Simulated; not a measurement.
# CuPt (R-3m): further runs, part 2 of 2

The steps go on from the part before.

### Step 5. Phonons, LDA

Input file input.yaml:

```yaml
crystal:
  lattice:
    - [1.3622969706, 0.7865225227, 4.24445499]
    - [-1.3622969706, 0.7865225227, 4.24445499]
    - [0.0, -1.5730450454, 4.24445499]
  atoms:
    - { symbol: Pt, position: [0.5, 0.5, 0.5] }
    - { symbol: Cu, position: [0.0, 0.0, 0.0] }
hamiltonian:
  xc: lda
  pseudopotentials: { kind: paw }
kpoints:
  mp_grid: { grid: [8, 8, 8] }
scf:
  occupations: { method: fermi_dirac, width: 0.05 }
phonons:
  method: dfpt
```

Potentials or basis: built-in PAW.

The run is started by

```console
dft run input.yaml --threads 2 --pin off --max-ram 5632MiB --backend cpu --events-out ev --progress --plain --runs-dir out
```

Standard output:

```text
Warning: RAYON_NUM_THREADS=2 ignored (pool sized by the plan → 2); use --threads N
Engine: dft, x86_64-unknown-linux-gnu
Pseudopotentials: kind: paw
Pseudopotential: Pt, paw, valence charge 18, recommended cutoff 420 eV (normal), Pt.paw
Pseudopotential: Cu, paw, valence charge 19, recommended cutoff 420 eV (normal), Cu.paw
Functional definition: SPW92
  exchange = slater_x
  correlation = pw_c
Crystal: 2 atoms, lattice volume = 27.287 Å³
Basis set: ecut = 420 eV, 537 PW (Γ), exchange–correlation on 64×64×64 points (8 copies of the dense FFT grid, shifted against one another)
Bands: 23, of which v1, the nominal top of the filled ones, is band 19 counted from 1 (18 counted from 0)
Symmetry: 12 space group operations
k-points: 150 of 512 (irreducible under 2 space group operations, time reversal used)
Non-local potential: Pt, projectors of the file, l = 0: 3, l = 1: 2, l = 2: 2, l = 3: 1
Non-local potential: Cu, projectors of the file, l = 0: 3, l = 1: 2, l = 2: 3, l = 3: 1
PAW form: soft (Blöchl's): semilocal exchange-correlation on the pseudo side does not see the compensation charge
PAW frozen core: Pt, regenerated for the run's functional, and the local potential with it (the file was generated under x = pbe(κ = 0.804, μ = 0.2195149727645171), c = pbe(β = 0.06672455060314922))
PAW frozen core: Cu, regenerated for the run's functional, and the local potential with it (the file was generated under x = pbe(κ = 0.804, μ = 0.2195149727645171), c = pbe(β = 0.06672455060314922))
PAW one-centre angular grid: Pt, 590 points (default); XC on 64 Gauss nodes
PAW one-centre angular grid: Cu, 590 points (default); XC on 64 Gauss nodes
Initial density: superposition of atomic densities (neutral atoms: chi_scale 0, normalization atom), corrected by the library's trained network
Initial wavefunctions: pseudopotential atomic-orbital guess
Functional: x = slater, c = lda
SCF iter   1: F=—  HF=-18800.956042 eV  |F-HF|=—  |Δ(HF+E_count)|=         —  Δρ=1.61e-2  dr2=3.64e-2  ethr=1.77e-3  ⟨swp⟩=5.8  Hψ=13578  notcnv=0
preconditioner: auto → Kerker (q_TF=auto, 2.870 Å⁻¹)  [metal: Δε(μ)=0.061 eV  Ē_g=10.694 eV  σ=0.050 eV  W_gap=0.28  n_scr=14 (ndim 8)  ℏωp=32.6 eV  f_vac=0.000  D(μ)=1.90/eV (n_scr^D=22)]
SCF iter   2: F=—  HF=-18800.947675 eV  |F-HF|=—  |Δ(HF+E_count)|=   8.37e-3  Δρ=4.31e-3  dr2=7.65e-3  ethr=9.83e-5  ⟨swp⟩=2.2  Hψ=6642  notcnv=0  defer=41
SCF iter   3: F=—  HF=-18800.946639 eV  |F-HF|=—  |Δ(HF+E_count)|=   1.04e-3  Δρ=2.47e-3  dr2=2.74e-3  ethr=2.07e-5  ⟨swp⟩=1.0  Hψ=3412  notcnv=0  defer=41
SCF iter   4: F=—  HF=-18800.945977 eV  |F-HF|=—  |Δ(HF+E_count)|=   6.63e-4  Δρ=5.82e-4  dr2=3.00e-4  ethr=7.40e-6  ⟨swp⟩=1.0  Hψ=3435  notcnv=0  defer=41
SCF iter   5: F=—  HF=-18800.945897 eV  |F-HF|=—  |Δ(HF+E_count)|=   7.94e-5  Δρ=2.65e-4  dr2=3.40e-5  ethr=8.11e-7  ⟨swp⟩=1.6  Hψ=3856  notcnv=0  defer=41
SCF iter   6: F=—  HF=-18800.945893 eV  |F-HF|=—  |Δ(HF+E_count)|=   4.26e-6  Δρ=2.59e-5  dr2=9.51e-8  ethr=9.18e-8  ⟨swp⟩=2.6  Hψ=5116  notcnv=0  defer=41
SCF iter   7: F=—  HF=-18800.945891 eV  |F-HF|=—  |Δ(HF+E_count)|=   1.69e-6  Δρ=1.69e-5  dr2=5.35e-8  ethr=2.57e-10  ⟨swp⟩=2.0  Hψ=6212  notcnv=0  defer=41
SCF iter   8: F=—  HF=-18800.945891 eV  |F-HF|=—  |Δ(HF+E_count)|=   1.91e-9  Δρ=2.98e-6  dr2=1.99e-9  ethr=1.45e-10  ⟨swp⟩=2.1  Hψ=4270  notcnv=0  defer=41
SCF iter   9: F=—  HF=-18800.945891 eV  |F-HF|=—  |Δ(HF+E_count)|=  2.36e-10  Δρ=7.94e-7  dr2=1.60e-10  ethr=5.37e-12  ⟨swp⟩=2.0  Hψ=5650  notcnv=0  defer=41
SCF iter  10: F=-18800.945891 eV  HF=-18800.945891 eV  |F-HF|=7.28e-12  |Δ(HF+E_count)|=  2.91e-11  Δρ=1.64e-7  dr2=4.22e-12  ethr=1.00e-12  ⟨swp⟩=5.3  Hψ=15951  notcnv=0
SCF 1 converged in 10 iterations: F = -18800.945891 eV  dr2 = 4.22e-12
DFPT response loops at Γ: preconditioner auto → Kerker (q_TF=auto, 2.870 Å⁻¹) (partly filled bands, converged f_vac=0.000); β = 1.00, the filter's whole step (`scf.mixing.beta` (0.50) is not read by the response loops under this deck's `scf.mixing.preconditioner`; to damp them name `kerker` or `kerker_dos`, under which they read `scf.mixing.beta`, and type it under 1.00, their step now; both keys bind the ground state too); Broyden in place of MSR1
SCF converged after 10 iterations
Free energy (F): -18800.945891 eV
Harris-Foulkes:  -18800.945891 eV  (|F-HF|=7.28e-12)
Internal energy: -18800.930532 eV  (E = F + TS)
E sigma→0 (E₀):  -18800.938212 eV
Entropy (-TS):   -0.015359 eV (-7.680 meV/atom)
Fermi energy:    19.456040 eV
--- Per-component energies (eV) ---
  E_band       = -490.753837
  E_kinetic    = 939.109320
  E_local      = -5665.690638  (includes V_loc(G=0)·N_el)
  E_nonlocal   = 603.582827
  E_hartree    = 2400.919698
  E_xc         = -349.463574
  E_vxc        = -418.254131  (∫ρ·V_xc dr)
  E_paw        = -10773.231269  (= ΣΔE_a)
  E_vpaw       = -751.341111  (= ΣTr[D̂ρ^β])
  E_aug_tail   = 0.000370  (compensation charges beyond the density's cutoff)
  E_ewald      = -5957.070796
  E_core_change = 0.913530  (= ΣΔE_core)
  E_smearing   = -0.015359  (= −TS)
  E_closure    = 0.000000  (closes the sum)
  Σ components = -18800.945891   (vs F -18800.945891, Δ=0.00e0)
--- Band table (eV; the first three rows and the last of 150) ---
  k-point 0: bands = ["-91.7520", "-78.8994", "-49.6178", "-49.5350", "-49.5350", "-32.8933", "-32.8690", "-32.8690", "9.8495", "13.3410", "15.8781", "15.8781", "16.7324", "16.7324", "16.9281", "17.7899", "17.7899", "19.2239", "19.2239", "19.4632", "25.4114", "34.9606", "37.9292"]
  k-point 1: bands = ["-91.7515", "-78.8952", "-49.6171", "-49.5407", "-49.5365", "-32.9344", "-32.8851", "-32.8850", "10.4071", "13.7248", "15.6083", "16.2458", "16.4585", "16.8456", "17.0190", "17.5190", "17.7380", "17.8624", "19.0642", "21.5163", "25.5894", "34.6763", "36.0872"]
  k-point 2: bands = ["-91.7502", "-78.8850", "-49.6154", "-49.5546", "-49.5401", "-33.0905", "-32.9234", "-32.8653", "11.8457", "14.3325", "15.4538", "15.6316", "16.7838", "16.8805", "17.0543", "17.2914", "17.7075", "18.2684", "18.6790", "23.2936", "26.6662", "30.2070", "34.9775"]
  k-point 149: bands = ["-91.7520", "-78.8994", "-49.6174", "-49.5350", "-49.5350", "-32.8960", "-32.8691", "-32.8691", "11.1892", "13.1359", "15.7785", "16.1490", "16.1490", "16.7512", "17.1137", "17.1137", "17.6009", "17.6009", "18.5314", "18.5314", "32.0682", "35.2619", "35.4089"]
--- Phonons (Γ-DFPT): 4 representative perturbations + reference, on 150 of 512 k-points (Σ response iterations 14) ---
  k mesh reduced under 2 symmetry operations, with k and −k counted as one. Each operation leaves every solved perturbation unchanged. A smaller set is not used because it would not reduce the number of displacements times k-points to solve
  ASR residual: 6.227e-4 → 0.000e0 eV/Å²; symmetrization residual: 3.881e-5 eV/Å²
  ASR residual per site (eV/Å²): 6.23e-4 5.03e-4
  Γ frequencies (cm⁻¹): 0.00 0.00 0.00 110.97 110.97 227.62
  non-analytic LO–TO correction: not included (Born effective charges unavailable; polar crystals: no LO–TO splitting at Γ)
```

It took 72 s on 2 threads of Intel Xeon at 2.50GHz (Skylake/Cascade Lake), shared host; peak memory 0.61 GiB.

Results:

| Item | Value |
| --- | --- |
| Free energy | -18800.9459 eV |
| Band gap on the k mesh | none (metal or under the smearing width) |
| Highest phonon frequency at Γ | 228 cm⁻¹ |

Phonon frequencies in cm⁻¹ (negative: imaginary):
| q point | frequencies |
| --- | --- |
| (0.000, 0.000, 0.000) | 0 0 0 111 111 228 |

Caveat: the PAW data sets come from PBE, with cores solved anew for the run's functional, which leaves a small shift of forces and pressure.

### Step 6. The runs side by side

```tsv
task	level	spin	k mesh	points for each segment of the path	gap on the mesh (eV)	pressure (GPa)
band structure	PBEsol	SOC, no magnetisation	8 × 8 × 8	14	none	-3.9
band structure	RPBE	off	11 × 11 × 11	14	none	10.2
band structure	revPBE	off	11 × 11 × 11	14	none	8.9
phonons	LDA	off	8 × 8 × 8	-	none	-
```

Alike in all rows: potentials or basis built-in PAW; cell as given; cutoff (eV) 420; smearing fermi-dirac 0.05 eV.

Every run on the cell as given and a fine mesh finds a metal. The pressure there spans -3.9 GPa (PBEsol) to 10.2 GPa (RPBE); a positive pressure means that this level wants a larger cell, a negative one a smaller.

Caveats: the PAW data sets come from PBE, with cores solved anew for the run's functional, which leaves a small shift of forces and pressure; spin-orbit coupling is left out, which moves the levels of the heavy elements (some runs).

Absolute energies hang on the potentials; compare differences alone.
